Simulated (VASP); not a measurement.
The system is TlF.

```
CELL_PARAMETERS angstrom
-2.02256 2.02256 2.86563
2.02256 -2.02256 2.86563
2.02256 2.02256 -2.86563
ATOMIC_POSITIONS crystal
Tl 0.00000 0.00000 0.00000
F 0.50000 0.50000 0.00000
```

| Quantity | Value |
| --- | --- |
| Program | VASP 6.6.1 |
| Task | relaxation of cell and atoms |
| Functional | LDA |
| Potentials or basis | VASP PAW LDA potentials, release 64 (Tl_d, F) |
| Cutoff | 600 eV |
| k mesh | 10 × 10 × 10 |
| Occupations | gaussian, width 0.02 eV |
| Spin | no spin polarisation |

At the start: pressure -5.5 GPa; volume 23.45 Å³/atom.

**Question.** Where does the relaxation end?

**Answer.** Over 6 steps the energy falls by 76.0 meV/atom and the volume is 19.72 Å³/atom (-15.9 %); space group Fm-3m (No. 225, to 0.05 Å).

Step by step:
```
step  energy change (eV)  largest force (eV/Å)  pressure (GPa)  volume (Å³)
   1              0.0000                0.0000           -5.48        46.89
   2             -0.1350                0.0000           -2.33        41.66
   3             -0.1518                0.0000           -0.26        39.67
   4             -0.1520                0.0000            0.00        39.44
   5             -0.1520                0.0000            0.02        39.44
   6             -0.1520                0.0000            0.03        39.44
```

Final structure:
```cif
data_structure
_symmetry_space_group_name_H-M 'P 1'
_symmetry_Int_Tables_number 1
_cell_length_a 3.8203
_cell_length_b 3.8203
_cell_length_c 3.8203
_cell_angle_alpha 119.979
_cell_angle_beta 119.979
_cell_angle_gamma 90.036
_cell_volume 39.44
loop_
_atom_site_label
_atom_site_type_symbol
_atom_site_fract_x
_atom_site_fract_y
_atom_site_fract_z
_atom_site_occupancy
Tl1 Tl 0.00000 0.00000 0.00000 1
F1 F 0.50000 0.50000 0.00000 1
```

Caveat: the volume moved by over 15 % at a fixed basis, so the end points are rough.

The LDA cell relaxation behind this (2 atoms in its input) took 3.3 min of wall time on one MPI rank of Intel Xeon Platinum 8259CL (Skylake/Cascade Lake). Command: `mpirun -np 1 vasp_std > vasp.out`. The host was shared, so the time is rough.
